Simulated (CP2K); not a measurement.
## TbO2 under changes of volume

One of the cells (11.853 Å³/atom); the others are scaled copies at fixed shape and fractional positions:

```
Tb O
1.0
     3.69110    0.00000    0.00000
     1.84555    3.19658    0.00000
     1.84555    1.06553    3.01377
Tb O
1 2
Direct
  0.00000 0.00000 0.00000
  0.75000 0.75000 0.75000
  0.25000 0.25000 0.25000
```

* Program: CP2K 2026.2
* Functional: LDA
* Potentials or basis: GTH_POTENTIALS Tb GTH-PADE-q19, O GTH-PADE-q6; DZVP-MOLOPT-SR-GTH, DZVP-MOLOPT-PBE-GTH basis
* Density cutoff: 8163 eV
* k mesh: 9 × 9 × 9
* Occupations: fermi-dirac, width 0.05 eV
* Spin: collinear spin, ferromagnetic start
* Starting moments: [6.0, 0.0, 0.0] μB

```tsv
volume (Å³/atom)	energy over the lowest point (meV/atom)	pressure (GPa)
11.142	?	?
11.379	0.00	0.4
11.616	3.02	-4.6
11.853	13.28	-9.2
12.090	29.86	-13.2
12.327	52.10	-16.8
12.564	79.38	-20.0
```

What does the run at 11.142 Å³/atom give?

Energy over the lowest point 4.74 meV/atom; pressure 6.1 GPa.

Worked out: A Birch-Murnaghan fit of order 3 (a polynomial in V^(-2/3)) to the other rows has its minimum at 11.40 Å³/atom with B0 = V·E''(V) = 260 GPa and B' = 4.8. It gives 5.05 meV/atom at 11.142 Å³/atom, against the run's 4.74, and -dE/dV = 6.4 GPa, against 6.1.

Energies are extrapolated to zero smearing.

Caveats: the magnetic or orbital state may not be the lowest; the basis of atomic orbitals isn't converged, which shifts pressures, moduli and gaps; without U or exact exchange the f levels are misplaced, which can shift volumes.

Timing: 7 timed runs behind this (LDA single point; inputs of 3 atoms) took 4 to 13 min of wall time each (median 4.1 min), on 4 threads of Arm Neoverse V1. Launch command: `OMP_NUM_THREADS=4 cp2k.psmp -i tbo2_eos.inp -o tbo2_eos.out`. The hosts were shared, so the times are rough.
